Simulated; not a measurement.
## CuO (Tenorite) under changes of volume

One of the cells (10.135 Å³/atom); the others are scaled copies at fixed shape and fractional positions:

```xyz
4
Lattice="2.3418 -1.7113 0.0000 2.3418 1.7113 0.0000 -0.8500 0.0000 5.0579" Properties=species:S:1:pos:R:3 pbc="T T T"
Cu    0.7459   -0.8557    2.5289
Cu    1.1709    0.8557    0.0000
O     1.7043    0.2793    3.7934
O     2.1293   -0.2793    1.2645
```

```yaml
Program: an electronic-structure code
Functional: r2SCAN
Potentials_or_basis: all-electron LAPW, scalar-relativistic
Cutoff: 406 eV (chosen from the basis error)
Basis_error_allowed: 0.002 eV/atom
k_mesh: 10 × 10 × 5
Occupations: fermi-dirac, width 0.05 eV
Spin: no spin polarisation
```

| volume (Å³/atom) | energy over the lowest point (meV/atom) | pressure (GPa) | largest force (eV/Å) |
| --- | --- | --- | --- |
| 9.527 | 17.93 | 11.6 | 0.063 |
| 9.730 | ? | ? | ? |
| 9.932 | 0.61 | 2.5 | 0.215 |
| 10.135 | 0.00 | -1.4 | 0.282 |
| 10.338 | 3.95 | -4.8 | 0.344 |
| 10.540 | 12.04 | -7.9 | 0.400 |
| 10.743 | 23.80 | -10.6 | 0.452 |

Problem. What does the run at 9.730 Å³/atom give?

Solution. Energy over the lowest point 6.39 meV/atom; pressure 6.8 GPa; largest force 0.142 eV/Å.

Worked out: A Birch-Murnaghan fit of order 3 (a polynomial in V^(-2/3)) to the other rows has its minimum at 10.06 Å³/atom with B0 = V·E''(V) = 188 GPa and B' = 4.6 at fixed shape and positions, which overstates the stiffness. It gives 6.37 meV/atom at 9.730 Å³/atom, against the run's 6.39, and -dE/dV = 6.8 GPa, against 6.8.

Energies are extrapolated to zero smearing.

Caveats: the run has no spin polarisation.

Timing: 7 timed runs behind this (r2SCAN single point; inputs of 4 atoms) took 47 to 49 s of wall time each (median 48 s), on 2 threads of Arm Neoverse V2. Launch command: `dft run input.yaml --threads 2 --pin off --max-ram 8192MiB --backend cpu --events-out ev --progress --plain --runs-dir out`. The hosts were shared with other jobs. The program was a development build.
